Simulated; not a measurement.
LuAs:

```
Lu As
1.0
     0.00000    2.83819    2.83819
     2.83819    0.00000    2.83819
     2.83819    2.83819    0.00000
Lu As
1 1
Direct
  0.50000 0.50000 0.50000
  0.00000 0.00000 0.00000
```

The cell is a database's computed one.

Base run:

```yaml
Program: an electronic-structure code
Functional: r2SCAN
Potentials_or_basis: built-in PAW
Cutoff: 500 eV
Density_cutoff: 2000 eV
k_mesh: 6 × 6 × 6
Occupations: fermi-dirac, width 0.05 eV
Spin: spin-orbit coupling, no magnetisation
```

Its results: band gap on the k mesh none (metal or under the smearing width); pressure -0.2 GPa.

Problem. After a change of settings the same cell gave: band gap on the k mesh none (metal or under the smearing width); pressure -3.1 GPa. Which change was it?
A. functional from r2SCAN to PBEsol; cutoff from 500 eV to 420 eV; density cutoff from 2000 eV to 1680 eV
B. functional from r2SCAN to LDA; cutoff from 500 eV to 420 eV; density cutoff from 2000 eV to 1680 eV
C. k mesh from 6 × 6 × 6 to 8 × 8 × 8; spin from spin-orbit coupling, no magnetisation to no spin polarisation; potential files from those of the base run to others of the same set

Solution. A.

Caveats: the PAW data sets come from PBE, with cores solved anew for the run's functional, which leaves a small shift of forces and pressure.

Not every run made on this cell is shown here.

Run times: 7 timed runs behind this (inputs of 2 atoms) needed 10 s to 2.2 min of wall time each (median 37 s), on 2 threads of various Arm Neoverse processors. For example: r2SCAN band structure, 10 s; r2SCAN band structure with spin-orbit coupling, 56 s. The times give a sense of scale, and aren't a controlled comparison. The hosts were shared, and the program was a development build.
